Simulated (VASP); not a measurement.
# Al2O3 (Corundum) (R-3c) in VASP: a series of runs

Runs on Al2O3 (Corundum). Level: LDA. Tasks: single point.

All numbers are computed with VASP 6.6.1; they aren't measurements. Logs are shortened: lines on timing, memory, paths and dates and some standing lists are left out, and cuts for length are marked.

## (1) The undisturbed crystal

Symmetry: R-3c, No. 167, trigonal system. The conventional cell has a = 4.760 Å, b = 4.760 Å, c = 12.996 Å, α = 90.00°, β = 90.00°, γ = 120.00°. Al (site symmetry 3) is surrounded by 6 O at 1.85 to 1.97 Å. O (site symmetry 2) has 4 Al at 1.85 to 1.97 Å as nearest neighbours.

## (2) Single point, LDA

Contents of INCAR:

```
SYSTEM = Al2O3
PREC = Accurate
ENCUT = 460
EDIFF = 0.01
ISMEAR = 0
SIGMA = 0.05
LREAL = .FALSE.
LASPH = .TRUE.
NELM = 100
ALGO = Normal
ISIF = 2
LWAVE = .FALSE.
LCHARG = .FALSE.
GGA = CA
NBANDS = 35
ADDGRID = .FALSE.
```

Contents of KPOINTS:

```
regular mesh
0
G
  4 4 4
  0 0 0
```

Contents of POSCAR:

```
Al2O3
1.0
    2.3802500000      1.3742379782      4.3318666667
   -2.3802500000      1.3742379782      4.3318666667
    0.0000000000     -2.7484759565      4.3318666667
Al O
4 6
Direct
    0.8509570000      0.8228870000      0.8617310000
    0.6817220000      0.6319010000      0.6541060000
    0.1464030000      0.1326120000      0.1555620000
    0.3642150000      0.3677450000      0.3250590000
    0.0351870000      0.7505890000      0.4441950000
    0.7459800000      0.4555880000      0.0458930000
    0.4256180000      0.0697280000      0.7641460000
    0.9449050000      0.2597530000      0.5552120000
    0.2512150000      0.5423300000      0.9572070000
    0.5580380000      0.9244940000      0.2414880000
```

Potentials or basis: VASP PAW LDA potentials, release 64 (Al, O).

Started as:

```
> cat potpaw_LDA.64/Al/POTCAR potpaw_LDA.64/O/POTCAR > POTCAR
> mpirun -np 1 vasp_std > vasp.out
```

OUTCAR:

```text
SYSTEM = Al2O3
   PREC = Accurate
   ENCUT = 460
   EDIFF = 0.01
   ISMEAR = 0
   LREAL = .FALSE.
   LASPH = .TRUE.
   NELM = 100
   ISIF = 2
   GGA = CA

 Found     36 irreducible k-points:

 Following reciprocal coordinates:
            Coordinates               Weight
  0.000000  0.000000  0.000000      1.000000
  0.250000  0.000000 -0.000000      2.000000
  0.000000  0.250000 -0.000000      2.000000
  0.000000  0.000000  0.250000      2.000000
  0.500000  0.000000 -0.000000      1.000000
  0.000000  0.500000 -0.000000      1.000000
   k-points           NKPTS =     36   k-points in BZ     NKDIM =     36   number of bands    NBANDS=     35
   number of dos      NEDOS =    301   number of ions     NIONS =     10
   total plane-waves  NPLWV =  46656
   dimension x,y,z NGX =    36 NGY =   36 NGZ =   36
   dimension x,y,z NGXF=    72 NGYF=   72 NGZF=   72
   ions per type =               4   6
   NGX,Y,Z   is equivalent  to a cutoff of  11.67, 11.67, 11.67 a.u.
   NGXF,Y,Z  is equivalent  to a cutoff of  23.33, 23.33, 23.33 a.u.
 SYSTEM =  Al2O3
   PREC   = accura    normal or accurate (medium, high low for compatibility)
   ISTART =      0    job   : 0-new  1-cont  2-samecut
   ICHARG =      2    charge: 1-file 2-atom 10-const
   ISPIN  =      1    spin polarized calculation?
   LNONCOLLINEAR =      F non collinear calculations
   LSORBIT =      F    spin-orbit coupling
   LASPH  =      T    aspherical Exc in radial PAW
   ENCUT  =  460.0 eV  33.81 Ry    5.81 a.u.   8.97  8.97  8.97*2*pi/ulx,y,z
   NELM   =    100;   NELMIN=  2; NELMDL= -5     # of ELM steps
   EDIFF  = 0.1E-01   stopping-criterion for ELM
   LREAL  =      F    real-space projection
   EDIFFG = 0.1E+00   stopping-criterion for IOM
   NSW    =      0    number of steps for IOM
   IBRION =     -1    ionic relax: 0-MD 1-quasi-New 2-CG
   NFREE  =      0    steps in history (QN), initial steepest desc. (CG)
   ISIF   =      2    stress and relaxation
   ISYM   =      2    0-nonsym 1-usesym 2-fastsym
   POTIM  = 0.5000    time-step for ionic-motion
   TEBEG  =    0.0;   TEEND  =   0.0 temperature during run
   PSTRESS=    0.0 pullay stress
   NELECT =      48.0000    total number of electrons
   NUPDOWN=      -1.0000    fix difference up-down
   EMIN   =  10.00;   EMAX   =-10.00  energy-range for DOS
   EFERMI =   0.00;   METHOD = LEGACY
   ISMEAR =     0;   SIGMA  =   0.05  broadening in eV -4-tet -1-fermi 0-gaus
   EFERMI_NEDOS =   21; number of points for ismear=-14 and -15
   IALGO  =     38    algorithm
   IMIX   =      4    mixing-type and parameters
     AMIX     =   0.40;   BMIX     =  1.00
     AMIX_MAG =   1.60;   BMIX_MAG =  1.00
  volume/ion in A,a.u.               =       8.50        57.37
  Fermi-wavevector in a.u.,A,eV,Ry     =   1.353064  2.556920 24.909299  1.830782
  Thomas-Fermi vector in A             =   2.480350
   LORBIT       =      0    0 simple, 1 ext, 2 COOP (PROOUT), +10 PAW based schemes
   GGA     = CA    functional components
   LHFCALC =     F    Hartree Fock is set to
   AEXX    =    0.0000 exact exchange contribution
   IVDW    =     0    specifies the selected vdW correction
   LEPSILON=     F    determine dielectric tensor
   LRPA    =     F    only Hartree local field effects (RPA)
 non-spin polarized calculation
 Gauss-broadening in eV      SIGMA  =   0.05
  energy-cutoff  :      460.00
  volume of cell :       85.02
 maximum number of plane-waves:      1928
   NGX = 17   NGY = 17   NGZ = 17

 number of electron      48.0000005 magnetization

 Free energy of the ion-electron system (eV)
  ---------------------------------------------------
  ext. energy  EPLUGINS =         0.00000000
  ---------------------------------------------------
  free energy    TOTEN  =       -81.91979576 eV

  energy without entropy =      -81.91979576  energy(sigma->0) =      -81.91979576

 E-fermi :   6.4579     XC(G=0): -12.1467

 val. band max:        6.2350397753   @ k =   0.0000   0.0000   0.0000
 cond. band min:      11.8511205777   @ k =   0.0000   0.0000   0.0000
 fundamental gap:      5.6160808024
 Fermi energy:         6.4579222137

 k-point     1 :       0.0000    0.0000    0.0000
  band No.  band energies     occupation
      1     -13.5598      2.00000
      2     -11.4315      2.00000
      3     -10.9566      2.00000
      4     -10.2393      2.00000
      5      -9.8193      2.00000
      6      -9.6969      2.00000
[... 27 lines left out ...]
     34      19.3711      0.00000
     35      19.8116      0.00000

 k-point     2 :       0.2500    0.0000   -0.0000
  band No.  band energies     occupation
      1     -13.2796      2.00000
      2     -11.6162      2.00000
      3     -11.0215      2.00000
      4     -10.3441      2.00000
      5      -9.9229      2.00000
      6      -9.7883      2.00000
[... 27 lines left out ...]
     34      18.9492      0.00000
     35      19.4955      0.00000

 k-point     3 :       0.0000    0.2500   -0.0000
  band No.  band energies     occupation
      1     -13.2925      2.00000
      2     -11.5722      2.00000
      3     -11.0548      2.00000
      4     -10.3498      2.00000
      5      -9.9086      2.00000
      6      -9.7866      2.00000
[... 27 lines left out ...]
     34      18.6612      0.00000
     35      19.4366      0.00000

 k-point     4 :       0.0000    0.0000    0.2500
  band No.  band energies     occupation
      1     -13.2738      2.00000
      2     -11.7321      2.00000
      3     -10.8638      2.00000
      4     -10.3596      2.00000
      5      -9.9518      2.00000
      6      -9.7679      2.00000
[... 27 lines left out ...]
     34      18.7277      0.00000
     35      19.8332      0.00000

 k-point     5 :       0.5000    0.0000   -0.0000
  band No.  band energies     occupation
      1     -12.8080      2.00000
      2     -12.0265      2.00000
      3     -11.1286      2.00000
      4     -10.3673      2.00000
      5     -10.0102      2.00000
      6      -9.8963      2.00000
[... 27 lines left out ...]
     34      18.5115      0.00000
     35      18.6773      0.00000

 k-point     6 :       0.0000    0.5000   -0.0000
  band No.  band energies     occupation
      1     -12.8737      2.00000
      2     -11.8977      2.00000
      3     -11.1977      2.00000
      4     -10.3804      2.00000
      5      -9.9665      2.00000
      6      -9.9050      2.00000
[... 27 lines left out ...]
     34      18.6428      0.00000
     35      18.9395      0.00000

 [... further k-points ...]
[... 5 lines left out ...]
  --------------------------------------------------------------------------------------
  -------------------------------------------------------------------------------------
  Total       -1.6672331      1.1589565      1.2096785      1.2798992      0.6392276     -1.2347923
  in kB      -31.4192680     21.8407158     22.7965789     24.1198990     12.0463446    -23.2698523
  external PRESSURE =       4.4060089 kB  Pullay stress =       0.0000000 kB

 VOLUME and BASIS-vectors are now :
 -----------------------------------------------------------------------------
  energy-cutoff  :      460.00
  volume of cell :       85.02
      direct lattice vectors                 reciprocal lattice vectors
     2.380250000  1.374237978  4.331866667     0.210061968  0.121279334  0.076949121
    -2.380250000  1.374237978  4.331866667    -0.210061968  0.121279334  0.076949121
     0.000000000 -2.748475957  4.331866667     0.000000000 -0.242558668  0.076949121

 POSITION                                       TOTAL-FORCE (eV/Angst)
 -----------------------------------------------------------------------------------
      0.06681     -0.06819     10.98377        -1.194844      1.385352      2.864856
      0.11859      0.00744      8.52394        -2.774453     -0.101371     -3.847061
      0.03283     -0.04413      1.88253        -0.362408      0.001631      1.710436
     -0.00840      0.11247      4.57887         0.363656     -2.663336     -1.231108
     -1.70284     -0.14102      5.32807         0.378097      1.114366      1.846471
      0.69121      1.52510      5.40383         1.403831     -1.085401      0.185268
      0.84711     -1.41951      5.45595         1.232292      1.827705     -1.484883
      1.63083      0.12950      7.62352         1.750113     -0.599748     -1.592109
     -0.69293     -1.54034      7.58402        -0.406613      1.242066     -0.087480
     -0.87226      1.37363      7.46822        -0.389670     -1.121264      1.635609
 -----------------------------------------------------------------------------------
    total drift:                                0.025662      0.010211     -0.003256

  FREE ENERGIE OF THE ION-ELECTRON SYSTEM (eV)
  ---------------------------------------------------
  free  energy   TOTEN  =       -81.9197957630 eV

  energy  without entropy=      -81.9197957630  energy(sigma->0) =      -81.91979576
```

It took 42 s on 1 thread of Intel Xeon Platinum 8488C (Sapphire Rapids), shared host; peak memory 0.19 GiB.

The run converged, but some of its settings lie outside the range that counts as converged, so its numbers aren't taken as properties of the crystal.

What came out:

| Quantity | Value |
| --- | --- |
| Free energy | -81.9198 eV |
| Pressure | 0.4 GPa |
| Largest force | 4.744 eV/Å |
| Band gap on the k mesh | 5.62 eV, direct |

Caveat: the cutoff is under 1.25 times the usual one of these potentials, so pressure, stress and relaxed cells hold a basis-set (Pulay) error.

## (3) Single point, LDA

INCAR, as its differences from that of step 2:

```diff
@@ -3,3 +3,3 @@
 ENCUT = 460
-EDIFF = 0.01
+EDIFF = 1E-4
 ISMEAR = 0
```

KPOINTS is that of step 2.

POSCAR is that of step 2.

Potentials or basis: VASP PAW LDA potentials, release 64 (Al, O).

Started as:

```
> cat potpaw_LDA.64/Al/POTCAR potpaw_LDA.64/O/POTCAR > POTCAR
> mpirun -np 1 vasp_std > vasp.out
```

Run time: 62 s. Hardware: 1 thread of Intel Xeon Platinum 8488C (Sapphire Rapids), shared host; peak memory 0.2 GiB.

The run converged, but some of its settings lie outside the range that counts as converged, so its numbers aren't taken as properties of the crystal.

What came out:

```yaml
Free_energy: -81.9200 eV
Pressure: 0.4 GPa
Largest_force: 4.733 eV/Å
Band_gap_on_the_k_mesh: 5.63 eV, direct
```

Caveat: the cutoff is under 1.25 times the usual one of these potentials, so pressure, stress and relaxed cells hold a basis-set (Pulay) error.

## (4) Single point, LDA

INCAR, as its differences from that of step 3:

```diff
@@ -3,3 +3,3 @@
 ENCUT = 460
-EDIFF = 1E-4
+EDIFF = 1E-6
 ISMEAR = 0
```

KPOINTS is that of step 3.

POSCAR is that of step 3.

Started as:

```
> cat potpaw_LDA.64/Al/POTCAR potpaw_LDA.64/O/POTCAR > POTCAR
> mpirun -np 1 vasp_std > vasp.out
```

Wall time 92 s (1 thread of Intel Xeon Platinum 8488C (Sapphire Rapids), shared host); peak memory 0.2 GiB.

The run converged, but some of its settings lie outside the range that counts as converged, so its numbers aren't taken as properties of the crystal.

What came out:

- Free energy: -81.9200 eV
- Pressure: 0.3 GPa
- Largest force: 4.736 eV/Å
- Band gap on the k mesh: 5.63 eV, direct

Caveat: the cutoff is under 1.25 times the usual one of these potentials, so pressure, stress and relaxed cells hold a basis-set (Pulay) error.

## (5) Single point, LDA

INCAR, as its differences from that of step 4:

```diff
@@ -3,3 +3,3 @@
 ENCUT = 460
-EDIFF = 1E-6
+EDIFF = 1E-7
 ISMEAR = 0
@@ -7,3 +7,3 @@
 LREAL = .FALSE.
-LASPH = .TRUE.
+LASPH = .FALSE.
 NELM = 100
```

KPOINTS is that of step 4.

POSCAR is that of step 4.

Started as:

```
> cat potpaw_LDA.64/Al/POTCAR potpaw_LDA.64/O/POTCAR > POTCAR
> mpirun -np 1 vasp_std > vasp.out
```

It took 1.9 min on 1 thread of Intel Xeon Platinum 8488C (Sapphire Rapids), shared host; peak memory 0.2 GiB.

These settings aren't checked as converged: the numbers below hold their error.

What came out:

```yaml
Free_energy: -81.9200 eV
Pressure: 0.3 GPa
Largest_force: 4.736 eV/Å
Band_gap_on_the_k_mesh: 5.63 eV, direct
```

Caveat: the cutoff is under 1.25 times the usual one of these potentials, so pressure, stress and relaxed cells hold a basis-set (Pulay) error.

## (6) The reference run

An earlier run on the cell as given: functional PBE; potentials or basis VASP PAW PBE potentials, release 64 (Al, O); cutoff 520 eV; k mesh 7 × 7 × 7; occupations fermi-dirac, width 0.05 eV; no spin polarisation.

* Pressure: 7.2 GPa
* Largest force: 0.027 eV/Å
* Band gap on the k mesh: 6.22 eV, direct
